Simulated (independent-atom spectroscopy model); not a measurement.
Data sheet for Li₂CaGeO₄ from an independent-atom model

Density 3.631 g/cm³ (from a cell in the Crystallography Open Database); formula mass 191 g/mol; mass fractions Li 7.3 %, Ca 21.0 %, Ge 38.1 %, O 33.6 %.

**Ion backscattering.** Simulated ion backscattering from a thin film (Rutherford cross sections with L'Ecuyer screening, mean atomic weights, no energy loss or resonances); ideal resolution, and atoms about as light as the ion give no peak.

Conditions: 0.1 MeV ¹H ions, scattering angle 160°.

```
energy (keV)  assignment  relative intensity  kinematic factor  cross section (b/sr)
        56.7          Li                 1.8            0.5671                  1.19
        78.3           O                25.9            0.7830                  8.68
        90.7          Ca                40.0            0.9071                  53.5
        94.8          Ge               100.0            0.9476                   134
```

**Neutron scattering length density.** Computed from tabulated neutron scattering lengths and cross sections; absorption goes as the wavelength, and magnetic scattering is left out.

Wavelength 0.5 Å.

- Scattering length density: 3.71 × 10⁻⁶ Å⁻²
- Critical q: 0.0137 Å⁻¹
- Absorption coefficient: 0.458 cm⁻¹
- Incoherent coefficient: 0.0238 cm⁻¹
- N × coherent cross section (no crystal structure): 0.333 cm⁻¹
- 1/e length, absorption and incoherent: 20.7 mm
- X-ray scattering length density at Cu Kα (rₑNΣf₁, Henke): 28.9 × 10⁻⁶ Å⁻²
